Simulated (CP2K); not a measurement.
Ta2O5:

```
CELL_PARAMETERS angstrom
3.67700 0.00000 0.00000
0.00000 3.89700 0.00000
0.00000 0.00000 6.21700
ATOMIC_POSITIONS crystal
Ta 0.00000 0.00000 0.00000
Ta 0.50000 0.00000 0.50000
O 0.00000 0.50000 0.00000
O 0.50000 0.00000 0.00000
O 0.50000 0.50000 0.50000
O 0.00000 0.00000 0.68100
O 0.00000 0.00000 0.31900
```

Base run:

```yaml
Program: CP2K 2026.2
Functional: PBE
Potentials_or_basis: POTENTIAL_UZH Ta GTH-PBE-q13, O GTH-PBE-q6; DZVP-MOLOPT-PBE-GTH basis
Density_cutoff: 8163 eV
k_mesh: 6 × 5 × 4
Occupations: fermi-dirac, width 0.05 eV
Spin: no spin polarisation
```

Its results: band gap on the k mesh 0.24 eV, indirect (least direct gap 0.43 eV); pressure 3.8 GPa; largest force 0.710 eV/Å.

**Question.** The run is repeated on the same cell with these changes: dispersion from none to D3(BJ). What comes out?

**Answer.** Band gap on the k mesh 0.24 eV, indirect (least direct gap 0.43 eV); pressure 1.2 GPa; largest force 0.708 eV/Å.

Dispersion adds attraction, which lowers the pressure at fixed volume and, as a term added to the energy, leaves the levels alone.

Caveats: spin-orbit coupling is left out, which moves the levels of the heavy elements; an odd mesh through Γ misses points on the zone boundary, where band edges often lie; the basis of atomic orbitals isn't converged, which shifts pressures, moduli and gaps.

Wall times with 7 atoms in the input: PBE single point, 82 s; PBE+D3(BJ) single point, 83 s. They ran on one thread of Arm Neoverse V1. Launch command: `OMP_NUM_THREADS=1 cp2k.psmp -i ta2o5_scf.inp -o ta2o5_scf.out`. Each time covers all that its run computed. The hosts were shared, so the times are rough.
